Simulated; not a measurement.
Here is a calculation.

Contents of input.yaml:

```yaml
crystal:
  lattice: { a: 3.536, b: 3.536, c: 6.004, alpha: 90.0, beta: 90.0, gamma: 119.9999999999 }
  atoms:
    - { symbol: Se, position: [0.6666666667, 0.3333333333, 0.7448] }
    - { symbol: Se, position: [0.3333333333, 0.6666666667, 0.2552] }
    - { symbol: Ti, position: [0.0, 0.0, 0.0] }
kpoints:
  mp_grid: { grid: [9, 9, 5] }
scf:
  occupations: { method: fermi_dirac, width: 0.025 }
hamiltonian:
  xc: r2scan
  dispersion: d3bjatm
  pseudopotentials: { kind: all_electron, datasets: crystal }
output:
  forces: true
  stress: true
  eigenvalues: true
```

Potentials or basis: all-electron PAW datasets made for the crystal.

Launch:

```console
$ dft run input.yaml --threads 2 --pin off --max-ram 6144MiB --backend cpu --events-out ev --progress --plain --runs-dir out
```

Q: What does it give for the pressure?

A: -0.3 GPa.

Q: Predict the largest force.

A: 0.153 eV/Å.

Stress tensor (GPa, compression positive):
```
-0.31  0.00  0.00
 0.00 -0.31  0.00
 0.00  0.00 -0.22
```

Run time: the run behind this (3 atoms in its input) took 19 s of wall time on 2 threads of Arm Neoverse V2, with a peak memory of 0.83 GiB. The host was shared with other jobs. The program was a development build.
